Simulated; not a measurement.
Superlattices of relaxed bulk Ag (Fm-3m, 17.83 Å³/atom, gap on the mesh 0.00 eV) and Pd in the same structure; m/n counts planes of the exchanged element, first for Ag. Cell and atoms are relaxed, and the formation energy counts from both relaxed end members.

Computed with an electronic-structure code, DFT PBE, scalar-relativistic, plane waves, PAW.

Settings: cutoff 420 eV, Γ-centred mesh 14×14×14 on the computed 3-atom cell, Gaussian smearing of 0.10 eV; no spin polarisation.

Start (1/2 along [110]):

```
Ag Pd
1.0
     2.83589    0.00000    0.00000
     0.00000    4.01056    0.00000
    -1.41795   -2.00528    4.25384
Ag Pd
1 2
Direct
  0.00000 0.00000 0.00000
  0.66667 0.66667 0.33333
  0.33333 0.33333 0.66667
```

**Question.** What does the relaxation give?

**Answer.** The free energy falls by 1 meV/atom.

* formation energy (meV/atom): -16.0
* volume (Å³/atom): 16.09
* gap on the mesh (eV): 0

Relaxed structure:
```yaml
crystal:
  lattice:
    - [2.80696, 0.00000, 0.00000]
    - [0.00000, 4.05464, 0.00000]
    - [-1.40348, -2.02732, 4.24217]
  atoms:
    - { symbol: Ag, position: [0.00000, 0.00000, 0.00000] }
    - { symbol: Pd, position: [0.66802, 0.66802, 0.33604] }
    - { symbol: Pd, position: [0.33198, 0.33198, 0.66396] }
```

Small energy differences in metals hang on the k mesh (about 10 mJ/m² or 1 to 2 meV/atom on the mesh of the relaxation).

Time: 61 s on 2 threads of Intel(R) Xeon(R) Platinum 8488C (Sapphire Rapids), with other jobs on the host, peak memory 0.81 GiB.